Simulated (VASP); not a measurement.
# InSe2 (P4/nmm) in VASP: reference runs, part 2 of 2

VASP 6.6.1. Earlier steps stand in the parts before.

## (3) Single point, PBE (atoms moved at random, drawn with an rms of 0.05 Å)

File INCAR:

```
ALGO = Normal
EDIFF = 1E-7
ENCUT = 520
GGA = PE
ISIF = 2
ISMEAR = -1
LASPH = True
LCHARG = False
LREAL = False
LWAVE = False
NBANDS = 34
NELM = 100
PREC = Accurate
SIGMA = 0.05
```

File KPOINTS:

```
k-points
0
Gamma
  7 7 3
```

File POSCAR:

```
InSe2
1.0
    3.8948930000      0.0000000000      0.0000000000
    0.0000000000      3.8948930000      0.0000000000
    0.0000000000      0.0000000000      9.6262310000
In Se
2 4
Direct
    0.4927170000      0.0100020000      0.2921220000
   -0.0059880000      0.5063300000      0.7050510000
    0.4920320000      0.5050310000     -0.0016600000
    0.0053960000     -0.0056940000     -0.0005980000
    0.5005630000      0.0108670000      0.6358710000
    0.0004750000      0.4995390000      0.3672330000
```

Potentials or basis: VASP PAW PBE potentials, release 64 (In_d, Se).

Command:

```bash
cat potpaw_PBE.64/In_d/POTCAR potpaw_PBE.64/Se/POTCAR > POTCAR
mpirun -np 1 vasp_std > vasp.out
```

OUTCAR:

```text
EDIFF = 1E-7
   ENCUT = 520
   GGA = PE
   ISIF = 2
   ISMEAR = -1
   LASPH = True
   LREAL = False
   NELM = 100
   PREC = Accurate

 ion  position               nearest neighbor table
   1  0.493  0.010  0.292-   6 2.80   6 2.84   6 2.86   6 2.90   5 3.31   4 3.40
   2  0.994  0.506  0.705-   5 2.80   5 2.83   5 2.84   5 2.86   6 3.25
   3  0.492  0.505  0.998-   4 2.69   4 2.75   4 2.76
   4  0.005  0.994  0.999-   3 2.69   3 2.75   3 2.76   1 3.40
   5  0.501  0.011  0.636-   2 2.80   2 2.83   2 2.84   2 2.86   1 3.31
   6  0.000  0.500  0.367-   1 2.80   1 2.84   1 2.86   1 2.90   2 3.25

  LATTYP: Found a simple tetragonal cell.
 ALAT       =     3.8948930000
 C/A-ratio  =     2.4715007575

  Lattice vectors:

 A1 = (   3.8948930000,   0.0000000000,   0.0000000000)
 A2 = (   0.0000000000,   3.8948930000,   0.0000000000)
 A3 = (   0.0000000000,   0.0000000000,   9.6262310000)

Analysis of symmetry for initial positions (statically):
=====================================================================
 Subroutine PRICEL returns:
 Original cell was already a primitive cell.

 Routine SETGRP: Setting up the symmetry group for a
 simple tetragonal supercell.

 Subroutine GETGRP returns: Found  1 space group operations
 (whereof  1 operations were pure point group operations)
 out of a pool of 16 trial point group operations.

The static configuration has the point symmetry C_1 .

Analysis of symmetry for dynamics (positions and initial velocities):
=====================================================================
 Subroutine PRICEL returns:
 Original cell was already a primitive cell.

 Routine SETGRP: Setting up the symmetry group for a
 simple tetragonal supercell.

 Subroutine GETGRP returns: Found  1 space group operations
 (whereof  1 operations were pure point group operations)
 out of a pool of 16 trial point group operations.

The dynamic configuration has the point symmetry C_1 .

 Subroutine INISYM returns: Found  1 space group operations
 (whereof  1 operations are pure point group operations),
 and found     1 'primitive' translations

----------------------------------------------------------------------------------------

                                     Primitive cell

  volume of cell :     146.0318

  direct lattice vectors                    reciprocal lattice vectors
     3.894893000  0.000000000  0.000000000     0.256746463  0.000000000  0.000000000
     0.000000000  3.894893000  0.000000000     0.000000000  0.256746463  0.000000000
     0.000000000  0.000000000  9.626231000     0.000000000  0.000000000  0.103882818

  length of vectors
     3.894893000  3.894893000  9.626231000     0.256746463  0.256746463  0.103882818

  position of ions in fractional coordinates (direct lattice)
     0.492717000  0.010002000  0.292122000
     0.994012000  0.506330000  0.705051000
     0.492032000  0.505031000  0.998340000
     0.005396000  0.994306000  0.999402000
     0.500563000  0.010867000  0.635871000
     0.000475000  0.499539000  0.367233000

  ion indices of the primitive-cell ions
   primitive index   ion index
                 1           1
                 2           2
[... 30 lines left out ...]

 Following reciprocal coordinates:
            Coordinates               Weight
  0.000000  0.000000  0.000000      1.000000
  0.142857  0.000000  0.000000      2.000000
  0.000000  0.142857  0.000000      2.000000
  0.285714  0.000000  0.000000      2.000000
  0.000000  0.285714  0.000000      2.000000
  0.428571  0.000000  0.000000      2.000000
[... 16 lines left out ...]
  0.285714  0.428571  0.000000      2.000000
  0.428571  0.428571  0.000000      2.000000
 [... further k-points ...]
   k-points           NKPTS =     74   k-points in BZ     NKDIM =     74   number of bands    NBANDS=     34
   number of dos      NEDOS =    301   number of ions     NIONS =      6
   total plane-waves  NPLWV =  64800
   dimension x,y,z NGX =    30 NGY =   30 NGZ =   72
   dimension x,y,z NGXF=    60 NGYF=   60 NGZF=  144
   ions per type =               2   4
   NGX,Y,Z   is equivalent  to a cutoff of  12.80, 12.80, 12.43 a.u.
   NGXF,Y,Z  is equivalent  to a cutoff of  25.61, 25.61, 24.87 a.u.
 SYSTEM =  unknown system
   PREC   = accura    normal or accurate (medium, high low for compatibility)
   ISTART =      0    job   : 0-new  1-cont  2-samecut
   ICHARG =      2    charge: 1-file 2-atom 10-const
   ISPIN  =      1    spin polarized calculation?
   LNONCOLLINEAR =      F non collinear calculations
   LSORBIT =      F    spin-orbit coupling
   LASPH  =      T    aspherical Exc in radial PAW
   ENCUT  =  520.0 eV  38.22 Ry    6.18 a.u.   7.24  7.24 17.90*2*pi/ulx,y,z
   NELM   =    100;   NELMIN=  2; NELMDL= -5     # of ELM steps
   EDIFF  = 0.1E-06   stopping-criterion for ELM
   LREAL  =      F    real-space projection
   EDIFFG = 0.1E-05   stopping-criterion for IOM
   NSW    =      0    number of steps for IOM
   IBRION =     -1    ionic relax: 0-MD 1-quasi-New 2-CG
   NFREE  =      0    steps in history (QN), initial steepest desc. (CG)
   ISIF   =      2    stress and relaxation
   ISYM   =      2    0-nonsym 1-usesym 2-fastsym
   POTIM  = 0.5000    time-step for ionic-motion
   TEBEG  =    0.0;   TEEND  =   0.0 temperature during run
   PSTRESS=    0.0 pullay stress
   NELECT =      50.0000    total number of electrons
   NUPDOWN=      -1.0000    fix difference up-down
   EMIN   =  10.00;   EMAX   =-10.00  energy-range for DOS
   EFERMI =   0.00;   METHOD = LEGACY
   ISMEAR =    -1;   SIGMA  =   0.05  broadening in eV -4-tet -1-fermi 0-gaus
   EFERMI_NEDOS =   21; number of points for ismear=-14 and -15
   IALGO  =     38    algorithm
   IMIX   =      4    mixing-type and parameters
     AMIX     =   0.40;   BMIX     =  1.00
     AMIX_MAG =   1.60;   BMIX_MAG =  1.00
  volume/ion in A,a.u.               =      24.34       164.25
  Fermi-wavevector in a.u.,A,eV,Ry     =   1.145291  2.164286 17.846635  1.311691
  Thomas-Fermi vector in A             =   2.281980
   LORBIT       =      0    0 simple, 1 ext, 2 COOP (PROOUT), +10 PAW based schemes
   GGA     = PE    functional components
   LHFCALC =     F    Hartree Fock is set to
   AEXX    =    0.0000 exact exchange contribution
   IVDW    =     0    specifies the selected vdW correction
   LEPSILON=     F    determine dielectric tensor
   LRPA    =     F    only Hartree local field effects (RPA)
 non-spin polarized calculation
  energy-cutoff  :      520.00
  volume of cell :      146.03
 maximum number of plane-waves:      3951
 NGX is ok and might be reduce to    30
   NGX = 15   NGY = 15   NGZ = 35

 number of electron      50.0000007 magnetization

 Free energy of the ion-electron system (eV)
  ---------------------------------------------------
  ext. energy  EPLUGINS =         0.00000000
  ---------------------------------------------------
  free energy    TOTEN  =       -20.28791975 eV

  energy without entropy =      -20.26892192  energy(sigma->0) =      -20.27842084

 E-fermi :   4.9932     XC(G=0):  -9.8745

 val. band max:        4.9866547158   @ k =   0.2857  -0.2857   0.3333
 cond. band min:       5.0107177364   @ k =  -0.2857   0.2857   0.3333
 fundamental gap:      0.0240630206
 Fermi energy:         4.9932058611

 k-point     1 :       0.0000    0.0000    0.0000
  band No.  band energies     occupation
      1     -10.1255      2.00000
      2      -9.5978      2.00000
      3      -9.5299      2.00000
      4      -9.3953      2.00000
      5      -9.3837      2.00000
      6      -9.3631      2.00000
[... 877 lines left out ...]
     33      11.6672      0.00000
     34      12.0676      0.00000

 [... further k-points ...]

------------------------ aborting loop because EDIFF is reached ----------------------------------------

  FORCE on cell =-STRESS in cart. coord.  units (eV):
  Direction    XX          YY          ZZ          XY          YZ          ZX
  --------------------------------------------------------------------------------------
  -------------------------------------------------------------------------------------
  Total       -0.3708289     -0.3048900      0.6478750     -0.0621892      0.1065953      0.0413065
  in kB       -4.0685232     -3.3450794      7.1081149     -0.6823050      1.1695031      0.4531919
  external PRESSURE =      -0.1018292 kB  Pullay stress =       0.0000000 kB

 VOLUME and BASIS-vectors are now :
 -----------------------------------------------------------------------------
  energy-cutoff  :      520.00
  volume of cell :      146.03
      direct lattice vectors                 reciprocal lattice vectors
     3.894893000  0.000000000  0.000000000     0.256746463  0.000000000  0.000000000
     0.000000000  3.894893000  0.000000000     0.000000000  0.256746463  0.000000000
     0.000000000  0.000000000  9.626231000     0.000000000  0.000000000  0.103882818

 POSITION                                       TOTAL-FORCE (eV/Angst)
 -----------------------------------------------------------------------------------
      1.91908      0.03896      2.81203         0.069799     -0.082019      0.095268
      3.87157      1.97210      6.78698         0.052695      0.051014     -0.078687
      1.91641      1.96704      9.61025         0.168038     -0.136448      0.032136
      0.02102      3.87272      9.62047        -0.154812      0.122093      0.041654
      1.94964      0.04233      6.12104        -0.066283     -0.080923     -0.019959
      0.00185      1.94565      3.53507        -0.069436      0.126283     -0.070413
 -----------------------------------------------------------------------------------
    total drift:                               -0.000367      0.000322     -0.000149

  FREE ENERGIE OF THE ION-ELECTRON SYSTEM (eV)
  ---------------------------------------------------
  free  energy   TOTEN  =       -20.2879197499 eV

  energy  without entropy=      -20.2689219238  energy(sigma->0) =      -20.27842084
```

It took 9 min on 1 thread of Intel Xeon Platinum 8488C (Sapphire Rapids), shared host; peak memory 0.42 GiB.

Results:

```yaml
Free_energy: -20.2879 eV
Pressure: 0.0 GPa
Largest_force: 0.219 eV/Å
Band_gap_on_the_k_mesh: none (metal or under the smearing width)
```

Forces in eV/Å, atoms in the order of the input:
```
In   0.070 -0.082  0.095
In   0.053  0.051 -0.079
Se   0.168 -0.136  0.032
Se  -0.155  0.122  0.042
Se  -0.066 -0.081 -0.020
Se  -0.069  0.126 -0.070
```
